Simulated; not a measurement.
# GaP: equation of state with LDA

GaP:

```
Ga P
1.0
     3.84172    0.00000    0.00000
    -1.92086    3.32703    0.00000
     0.00000    0.00000    6.33293
Ga P
2 2
Cartesian
  0.0000 2.2180 0.0003
  1.9209 1.1090 3.1668
  0.0000 2.2180 2.3682
  1.9209 1.1090 5.5346
```

Measurements of this composition are mostly on another form, of space group No. 216.

| Quantity | Value |
| --- | --- |
| Program | unnamed code |
| Task | equation of state |
| Functional | LDA |
| Potentials or basis | all-electron LAPW, scalar-relativistic |
| Basis error allowed | 0.002 eV/atom |
| k mesh | 8 × 8 × 4 |
| Occupations | fermi-dirac, width 0.05 eV |
| Spin | no spin polarisation |

The equilibrium volume is 19.58 Å³/atom. The bulk modulus at fixed shape and positions is 90 GPa. The pressure derivative of the bulk modulus is 4.5.

Energy against volume, from the lowest point:
| volume (Å³/atom) | energy (meV/atom) |
| --- | --- |
| 19.022 | 4.35 |
| 19.427 | 0.00 |
| 19.831 | 0.56 |
| 20.236 | 5.49 |
| 20.641 | 14.33 |
| 21.046 | 26.65 |
| 21.450 | 42.08 |

All runs of the series together: 120 s on 2 threads of Arm Neoverse V2, with other jobs on the host.

Caveat: the cell was scaled at fixed shape and fractional positions, which overstates the stiffness of a crystal with free parameters, most of all of layers and chains.
